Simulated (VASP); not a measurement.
# HgI (I4/mmm) in VASP: single point with r2SCAN

Aim: the single point of HgI with r2SCAN.

All numbers are computed with VASP 6.6.1; they aren't measurements. Logs are shortened: lines on timing, memory, paths and dates and some standing lists are left out, and cuts for length are marked.

## 1. The crystal as given

Symmetry: I4/mmm, No. 139, tetragonal system. Conventional cell: a = 4.919 Å, b = 4.919 Å, c = 11.608 Å, α = 90.00°, β = 90.00°, γ = 90.00°. Hg (site symmetry 4mm) has 1 Hg at 2.44 Å as nearest neighbours. Around I (site symmetry 4mm) lie 1 Hg at 2.90 Å.

## 2. Single point, r2SCAN

POSCAR

```
HgI
1.0
   -2.4596260500      2.4596260500      5.8041175800
    2.4596260500     -2.4596260500      5.8041175800
    2.4596260500      2.4596260500     -5.8041175800
Hg I
2 2
Direct
    0.1050000000      0.1050000000      0.0000000000
    0.8950000000      0.8950000000      0.0000000000
    0.3550000000      0.3550000000      0.0000000000
    0.6450000000      0.6450000000      0.0000000000
```

INCAR.step1

```
PREC = Accurate
ENCUT = 520
ISMEAR = -1
SIGMA = 0.1
LREAL = False
LASPH = True
NELM = 100
NBANDS = 27
GGA = PE
ALGO = Normal
EDIFF = 1E-4
LWAVE = True
LCHARG = False
```

INCAR.step2

```
PREC = Accurate
ENCUT = 520
EDIFF = 1E-6
ISMEAR = -1
SIGMA = 0.1
LREAL = False
LASPH = True
NELM = 100
ALGO = Normal
ISIF = 2
LWAVE = False
LCHARG = False
METAGGA = R2SCAN
LMIXTAU = True
NBANDS = 27
ISTART = 1
```

KPOINTS

```
regular mesh
0
Gamma
  7 7 7
```

Potentials or basis: VASP PAW PBE potentials, release 64 (Hg, I).

Run with:

```sh
cat potpaw_PBE.64/Hg/POTCAR potpaw_PBE.64/I/POTCAR > POTCAR
cp INCAR.step1 INCAR
mpirun -np 1 vasp_std > vasp.out
cp INCAR.step2 INCAR
mpirun -np 1 vasp_std > vasp.out
```

OUTCAR:

```text
PREC = Accurate
   ENCUT = 520
   EDIFF = 1E-6
   ISMEAR = -1
   LREAL = False
   LASPH = True
   NELM = 100
   ISIF = 2
   METAGGA = R2SCAN
   ISTART = 1

 ion  position               nearest neighbor table
   1  0.105  0.105  0.000-   2 2.44   3 2.90   4 3.51   4 3.51   4 3.51   4 3.51
   2  0.895  0.895  0.000-   1 2.44   4 2.90   3 3.51   3 3.51   3 3.51   3 3.51
   3  0.355  0.355  0.000-   1 2.90   4 3.37   2 3.51   2 3.51   2 3.51   2 3.51
   4  0.645  0.645  0.000-   2 2.90   3 3.37   1 3.51   1 3.51   1 3.51   1 3.51

  LATTYP: Found a body centered tetragonal cell.
 ALAT       =     4.9192521000
 C/A-ratio  =     2.3597561019

  Lattice vectors:

 A1 = (  -2.4596260500,   2.4596260500,   5.8041175800)
 A2 = (   2.4596260500,  -2.4596260500,   5.8041175800)
 A3 = (   2.4596260500,   2.4596260500,  -5.8041175800)

Analysis of symmetry for initial positions (statically):
=====================================================================
 Subroutine PRICEL returns:
 Original cell was already a primitive cell.

 Routine SETGRP: Setting up the symmetry group for a
 body centered tetragonal supercell.

 Subroutine GETGRP returns: Found 16 space group operations
 (whereof 16 operations were pure point group operations)
 out of a pool of 16 trial point group operations.

The static configuration has the point symmetry D_4h.

Analysis of symmetry for dynamics (positions and initial velocities):
=====================================================================
 Subroutine PRICEL returns:
 Original cell was already a primitive cell.

 Routine SETGRP: Setting up the symmetry group for a
 body centered tetragonal supercell.

 Subroutine GETGRP returns: Found 16 space group operations
 (whereof 16 operations were pure point group operations)
 out of a pool of 16 trial point group operations.

The dynamic configuration has the point symmetry D_4h.

 Subroutine INISYM returns: Found 16 space group operations
 (whereof 16 operations are pure point group operations),
 and found     1 'primitive' translations

----------------------------------------------------------------------------------------

                                     Primitive cell

  volume of cell :     140.4541

  direct lattice vectors                    reciprocal lattice vectors
    -2.459626050  2.459626050  5.804117580     0.000000000  0.203282934  0.086145739
     2.459626050 -2.459626050  5.804117580     0.203282934  0.000000000  0.086145739
     2.459626050  2.459626050 -5.804117580     0.203282934  0.203282934  0.000000000

  length of vectors
     6.766631473  6.766631473  6.766631473     0.220782788  0.220782788  0.287485482

  position of ions in fractional coordinates (direct lattice)
     0.105000000  0.105000000  0.000000000
     0.895000000  0.895000000  0.000000000
     0.355000000  0.355000000  0.000000000
     0.645000000  0.645000000  0.000000000

  ion indices of the primitive-cell ions
   primitive index   ion index
                 1           1
                 2           2
                 3           3
                 4           4

----------------------------------------------------------------------------------------

 KPOINTS: regular mesh

Automatic generation of k-mesh.
 Grid dimensions read from file:
 generate k-points for:    7    7    7

 Generating k-lattice:

  Cartesian coordinates                     Fractional coordinates (reciprocal lattice)
     0.000000000  0.029040419  0.012306534     0.142857143  0.000000000  0.000000000
     0.029040419  0.000000000  0.012306534     0.000000000  0.142857143  0.000000000
     0.029040419  0.029040419  0.000000000     0.000000000  0.000000000  0.142857143

  Length of vectors
     0.031540398  0.031540398  0.041069355

  Shift w.r.t. Gamma in fractional coordinates (k-lattice)
     0.000000000  0.000000000  0.000000000

 Subroutine IBZKPT returns following result:
 ===========================================

 Found     40 irreducible k-points:

 Following reciprocal coordinates:
            Coordinates               Weight
  0.000000  0.000000  0.000000      1.000000
  0.142857  0.000000  0.000000      8.000000
  0.285714  0.000000  0.000000      8.000000
  0.428571  0.000000  0.000000      8.000000
  0.142857  0.142857  0.000000      8.000000
  0.285714  0.142857  0.000000     16.000000
[... 16 lines left out ...]
 -0.142857  0.285714  0.142857      8.000000
 -0.428571  0.428571  0.142857      8.000000
 [... further k-points ...]
   k-points           NKPTS =     40   k-points in BZ     NKDIM =     40   number of bands    NBANDS=     27
   number of dos      NEDOS =    301   number of ions     NIONS =      4
   total plane-waves  NPLWV = 125000
   dimension x,y,z NGX =    50 NGY =   50 NGZ =   50
   dimension x,y,z NGXF=   100 NGYF=  100 NGZF=  100
   ions per type =               2   2
   NGX,Y,Z   is equivalent  to a cutoff of  12.28, 12.28, 12.28 a.u.
   NGXF,Y,Z  is equivalent  to a cutoff of  24.57, 24.57, 24.57 a.u.
 SYSTEM =  unknown system
   PREC   = accura    normal or accurate (medium, high low for compatibility)
   ISTART =      1    job   : 0-new  1-cont  2-samecut
   ICHARG =      0    charge: 1-file 2-atom 10-const
   ISPIN  =      1    spin polarized calculation?
   LNONCOLLINEAR =      F non collinear calculations
   LSORBIT =      F    spin-orbit coupling
   LASPH  =      T    aspherical Exc in radial PAW
   ENCUT  =  520.0 eV  38.22 Ry    6.18 a.u.  12.58 12.58 12.58*2*pi/ulx,y,z
   NELM   =    100;   NELMIN=  2; NELMDL=  0     # of ELM steps
   EDIFF  = 0.1E-05   stopping-criterion for ELM
   LREAL  =      F    real-space projection
   EDIFFG = 0.1E-04   stopping-criterion for IOM
   NSW    =      0    number of steps for IOM
   IBRION =     -1    ionic relax: 0-MD 1-quasi-New 2-CG
   NFREE  =      0    steps in history (QN), initial steepest desc. (CG)
   ISIF   =      2    stress and relaxation
   ISYM   =      2    0-nonsym 1-usesym 2-fastsym
   POTIM  = 0.5000    time-step for ionic-motion
   TEBEG  =    0.0;   TEEND  =   0.0 temperature during run
   PSTRESS=    0.0 pullay stress
   NELECT =      38.0000    total number of electrons
   NUPDOWN=      -1.0000    fix difference up-down
   EMIN   =  10.00;   EMAX   =-10.00  energy-range for DOS
   EFERMI =   0.00;   METHOD = LEGACY
   ISMEAR =    -1;   SIGMA  =   0.10  broadening in eV -4-tet -1-fermi 0-gaus
   EFERMI_NEDOS =   21; number of points for ismear=-14 and -15
   IALGO  =     38    algorithm
   IMIX   =      4    mixing-type and parameters
     AMIX     =   0.40;   BMIX     =  1.00
     AMIX_MAG =   1.60;   BMIX_MAG =  1.00
  volume/ion in A,a.u.               =      35.11       236.96
  Fermi-wavevector in a.u.,A,eV,Ry     =   1.058826  2.000891 15.253660  1.121112
  Thomas-Fermi vector in A             =   2.194149
   LORBIT       =      0    0 simple, 1 ext, 2 COOP (PROOUT), +10 PAW based schemes
   METAGGA = R2SCAN    functional components
   LHFCALC =     F    Hartree Fock is set to
   AEXX    =    0.0000 exact exchange contribution
   IVDW    =     0    specifies the selected vdW correction
   LEPSILON=     F    determine dielectric tensor
   LRPA    =     F    only Hartree local field effects (RPA)
 non-spin polarized calculation
  energy-cutoff  :      520.00
  volume of cell :      140.45
 maximum number of plane-waves:      3795
   NGX = 25   NGY = 25   NGZ = 25

 number of electron      38.0000002 magnetization

 Free energy of the ion-electron system (eV)
  ---------------------------------------------------
  ext. energy  EPLUGINS =         0.00000000
  ---------------------------------------------------
  free energy    TOTEN  =      -148.71501888 eV

  energy without entropy =     -148.71494228  energy(sigma->0) =     -148.71498058

 E-fermi :   2.3005     XC(G=0):  -9.2242

 val. band max:        1.4652383476   @ k =  -0.2857   0.2857   0.2857
 cond. band min:       2.9329637362   @ k =  -0.2857  -0.2857   0.2857
 fundamental gap:      1.4677253886
 Fermi energy:         2.3004660944

 k-point     1 :       0.0000    0.0000    0.0000
  band No.  band energies     occupation
      1     -11.0884      2.00000
      2     -10.0934      2.00000
      3      -6.4983      2.00000
      4      -5.3315      2.00000
      5      -5.3315      2.00000
      6      -4.5012      2.00000
[... 19 lines left out ...]
     26      10.5973      0.00000
     27      10.5973      0.00000

 k-point     2 :       0.1429    0.0000    0.0000
  band No.  band energies     occupation
      1     -11.0409      2.00000
      2     -10.1208      2.00000
      3      -6.4814      2.00000
      4      -5.3433      2.00000
      5      -5.3351      2.00000
      6      -4.5054      2.00000
[... 19 lines left out ...]
     26       9.9546      0.00000
     27      10.1616      0.00000

 k-point     3 :       0.2857    0.0000    0.0000
  band No.  band energies     occupation
      1     -10.9179      2.00000
      2     -10.1973      2.00000
      3      -6.4427      2.00000
      4      -5.3706      2.00000
      5      -5.3429      2.00000
      6      -4.5498      2.00000
[... 19 lines left out ...]
     26       9.5710      0.00000
     27      10.4053      0.00000

 k-point     4 :       0.4286    0.0000    0.0000
  band No.  band energies     occupation
      1     -10.7893      2.00000
      2     -10.2877      2.00000
      3      -6.4108      2.00000
      4      -5.3933      2.00000
      5      -5.3487      2.00000
      6      -4.5865      2.00000
[... 19 lines left out ...]
     26      10.6045      0.00000
     27      10.9322      0.00000
[... 516 lines left out ...]
      4      -5.3890      2.00000
      5      -5.3467      2.00000
      6      -4.5579      2.00000
[... 19 lines left out ...]
     26       9.5113      0.00000
     27      11.3309      0.00000

 k-point    23 :      -0.1429    0.2857    0.1429
  band No.  band energies     occupation
      1     -10.8370      2.00000
      2     -10.2259      2.00000
      3      -6.4756      2.00000
      4      -5.3880      2.00000
      5      -5.3464      2.00000
      6      -4.5820      2.00000
[... 19 lines left out ...]
     26      10.4202      0.00000
     27      10.9761      0.00000

 k-point    24 :      -0.4286    0.4286    0.1429
  band No.  band energies     occupation
      1     -10.7422      2.00000
      2     -10.2846      2.00000
      3      -6.4923      2.00000
      4      -5.3972      2.00000
      5      -5.3554      2.00000
      6      -4.4721      2.00000
[... 19 lines left out ...]
     26       9.2005      0.00000
     27      11.4203      0.00000

 [... further k-points ...]

------------------------ aborting loop because EDIFF is reached ----------------------------------------

  FORCE on cell =-STRESS in cart. coord.  units (eV):
  Direction    XX          YY          ZZ          XY          YZ          ZX
  --------------------------------------------------------------------------------------
  -------------------------------------------------------------------------------------
  Total        0.3129928      0.3129928      5.1143623      0.0000000     -0.0000000      0.0000000
  in kB        3.5703476      3.5703476     58.3401733      0.0000000     -0.0000000      0.0000000
  external PRESSURE =      21.8269562 kB  Pullay stress =       0.0000000 kB

 VOLUME and BASIS-vectors are now :
 -----------------------------------------------------------------------------
  energy-cutoff  :      520.00
  volume of cell :      140.45
      direct lattice vectors                 reciprocal lattice vectors
    -2.459626050  2.459626050  5.804117580     0.000000000  0.203282934  0.086145739
     2.459626050 -2.459626050  5.804117580     0.203282934  0.000000000  0.086145739
     2.459626050  2.459626050 -5.804117580     0.203282934  0.203282934  0.000000000

 POSITION                                       TOTAL-FORCE (eV/Angst)
 -----------------------------------------------------------------------------------
      0.00000      0.00000      1.21886         0.000000      0.000000      3.002408
      0.00000      0.00000     10.38937        -0.000000     -0.000000     -3.002408
      0.00000      0.00000      4.12092        -0.000000     -0.000000     -0.887085
      0.00000      0.00000      7.48731        -0.000000     -0.000000      0.887085
 -----------------------------------------------------------------------------------
    total drift:                               -0.000000     -0.000000      0.000000

  FREE ENERGIE OF THE ION-ELECTRON SYSTEM (eV)
  ---------------------------------------------------
  free  energy   TOTEN  =      -148.7150188839 eV

  energy  without entropy=     -148.7149422808  energy(sigma->0) =     -148.71498058
```

Wall time 8.5 min (1 thread of Intel Xeon Platinum 8488C (Sapphire Rapids), shared host); peak memory 0.44 GiB.

Results:

- Free energy: -148.7150 eV
- Pressure: 2.2 GPa
- Largest force: 3.002 eV/Å
- Band gap on the k mesh: 1.47 eV, indirect (least direct gap 1.86 eV)

Forces in eV/Å, atoms in the order of the input:
```
Hg   0.000  0.000  3.002
Hg   0.000  0.000 -3.002
I    0.000  0.000 -0.887
I    0.000  0.000  0.887
```

Caveat: the PAW data sets were made with another functional, which shifts forces and pressure a little; spin-orbit coupling is left out, which moves the levels of the heavy elements; an odd mesh through Γ misses points on the zone boundary, where band edges often lie.
